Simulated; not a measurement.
The system is Mn3Si.

```
CELL_PARAMETERS angstrom
0.00000 2.86100 2.86100
2.86100 0.00000 2.86100
2.86100 2.86100 0.00000
ATOMIC_POSITIONS crystal
Mn 0.75000 0.75000 0.75000
Mn 0.25000 0.25000 0.25000
Mn 0.50000 0.50000 0.50000
Si 0.00000 0.00000 0.00000
```

Base run:

```yaml
Program: an electronic-structure code
Functional: PBE
Potentials_or_basis: built-in PAW
Cutoff: "420 eV (not typed: the program's choice for these potentials)"
k_mesh: 8 × 8 × 8
Occupations: fermi-dirac, width 0.05 eV
Spin: no spin polarisation
```

Its results: band gap on the k mesh none (metal or under the smearing width); pressure -17.5 GPa.

Question: The run is repeated on the same cell with these changes: spin from no spin polarisation to collinear spin, antiferromagnetic start. What comes out?

Answer: Band gap on the k mesh none (metal or under the smearing width); pressure -8.1 GPa; net moment 1.01 μB per cell; site moments Mn -0.84, +2.59; Si +0.04 μB.

Caveats: the starting moments weren't kept (some runs).

Of two timed runs behind this (PBE single point; inputs of 4 atoms), the shorter took 2.2 s of wall time and the longer 19 s, on 2 threads of Arm Neoverse N1. The hosts were shared with other jobs. The program was a development build.
